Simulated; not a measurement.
**Structures of ZrIr: which is lowest?**

Plane-wave DFT with scalar-relativistic PAW potentials, cutoff 420 eV, Γ-centred meshes chosen by cell and gap, Gaussian smearing with energies taken to zero width. Every cell was relaxed (cell and atoms) in a run of its own, within the symmetry of its start. Functional: PBEsol.

Relaxed structures (starts from databases or built by putting these elements on another compound's sites):
A. Pm-3m, 2 atoms in the computed cell, a = 3.267 Å; sites (symmetry × multiplicity) Zr m-3m × 1, Ir m-3m × 1; start: built
B. P4/mmm, 2 atoms in the computed cell, a = 3.080 Å, c = 3.643 Å; sites (symmetry × multiplicity) Zr 4/mmm × 1, Ir 4/mmm × 1; start: built

Task: Rank them by energy. Could pressure change the order?

Result:
```csv
structure,group,E − E(lowest) (meV/atom),V (Å³/atom),gap on mesh (eV)
B,P4/mmm,0.0,17.28,0.00
A,Pm-3m,12.6,17.44,0.00
```

B is lowest, 13 meV/atom under A. The lowest is also the densest of these, so pressure wouldn't bring one of the others in at first order. Other structures may lie lower than all of these, and vibrations aren't counted.

Spin-orbit coupling is left out, which matters for the bands of heavy elements.

Of two timed runs behind this (PBEsol cell relaxation; inputs of 2 atoms), the shorter needed 13 s of wall time and the longer 63 s, on one thread of Arm Neoverse V1 (where recorded). Some hosts were shared, so the times are rough. The program was a development build.
